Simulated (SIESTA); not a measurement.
TaC under changes of volume

One of the cells (10.985 Å³/atom); the others are scaled copies at fixed shape and fractional positions:

```
CELL_PARAMETERS angstrom
0.00000 2.22300 2.22300
2.22300 0.00000 2.22300
2.22300 2.22300 0.00000
ATOMIC_POSITIONS crystal
Ta 0.00000 0.00000 0.00000
C 0.50000 0.50000 0.50000
```

```yaml
Program: SIESTA 5.4.2
Functional: LDA
Potentials_or_basis: PseudoDojo 0.4 standard (LDA files)
Basis: DZP (energy shift 0.003 Ry; two zetas on semicore shells)
Grid_cutoff: 800 Ry
Energy_shift: 0.003 Ry
k_mesh: 10 × 10 × 10
Occupations: fermi-dirac, width 0.05 eV
Spin: no spin polarisation
```

```csv
volume (Å³/atom),energy over the lowest point (meV/atom),pressure (GPa)
10.326,?,?
10.546,8.17,9.9
10.766,0.00,2.2
10.985,1.88,-4.8
11.205,12.93,-11.1
11.425,32.11,-16.7
11.645,58.69,-21.9
```

Problem. What does the run at 10.326 Å³/atom give?

Solution. Energy over the lowest point 27.53 meV/atom; pressure 18.4 GPa.

Worked out: A Birch-Murnaghan fit of order 3 (a polynomial in V^(-2/3)) to the other rows has its minimum at 10.83 Å³/atom with B0 = V·E''(V) = 352 GPa and B' = 4.2. It gives 27.63 meV/atom at 10.326 Å³/atom, against the run's 27.53, and -dE/dV = 18.6 GPa, against 18.4.

Energies are extrapolated to zero smearing.

Caveats: short orbitals over semicore shells can move pressures by several GPa; the basis of atomic orbitals isn't converged, which shifts pressures, moduli and gaps.

Cost: 7 timed runs behind this (LDA single point; inputs of 2 atoms) took 1.8 to 2.2 min of wall time each (median 1.9 min), on one thread of Intel Xeon Platinum 8259CL (Skylake/Cascade Lake). Launch command of the longest: `siesta < TaC.fdf > TaC.out 2>&1`. The hosts were shared, so the times are rough.
